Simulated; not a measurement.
HgI$_{2}$: reading a single point

```xyz
6
Lattice="4.4007 0.0000 0.0000 0.0000 4.4007 0.0000 0.0000 0.0000 12.4840" Properties=species:S:1:pos:R:3 pbc="T T T"
Hg    0.0000    0.0000    0.0000
Hg    2.2004    2.2004    6.2420
I     0.0000    2.2004    1.6978
I     0.0000    2.2004    7.9398
I     2.2004    0.0000    4.5442
I     2.2004    0.0000   10.7862
```

Single point with r2SCAN, no spin polarisation. Cutoff 500 eV, PAW datasets, 6×6×2 Γ-centred k mesh, gaussian filling (width 0.0402 eV).

Describe some of the short contacts.

Hg–I at 2.78 Å: least valence density 0.39 e/Å³ and ELF 0.31 there. Both are smooth PAW fields, read partly inside the augmentation spheres.

What is the formation energy?

-0.35 eV an atom against the elements' usual phases (free molecules for gases, crystals otherwise, with no correction for O₂ or N₂), so it is bound against them; other compounds may still compete. Relaxing would lower it.

What is the character of the valence top and the conduction bottom?

Within 0.7 eV of the edges, the states project mainly on I p (95 %) below the gap and on Hg s (50 %) and I p (40 %) above it.

What is the band gap?

The gap is 1.64 eV, direct at the points sampled. A semilocal functional usually gives too small a gap.

Give the Bader charges.

Bader charges in e: Hg +0.44, I -0.22. In the mean Hg gives up most and I takes most.

Origin: a database entry at a rescaled volume. Caveats: no spin-orbit coupling, which can shift this gap by tenths of an eV.

Cost: the run behind this (6 atoms in its input) needed 2.1 min on one thread (processor not recorded). The program was a development build.
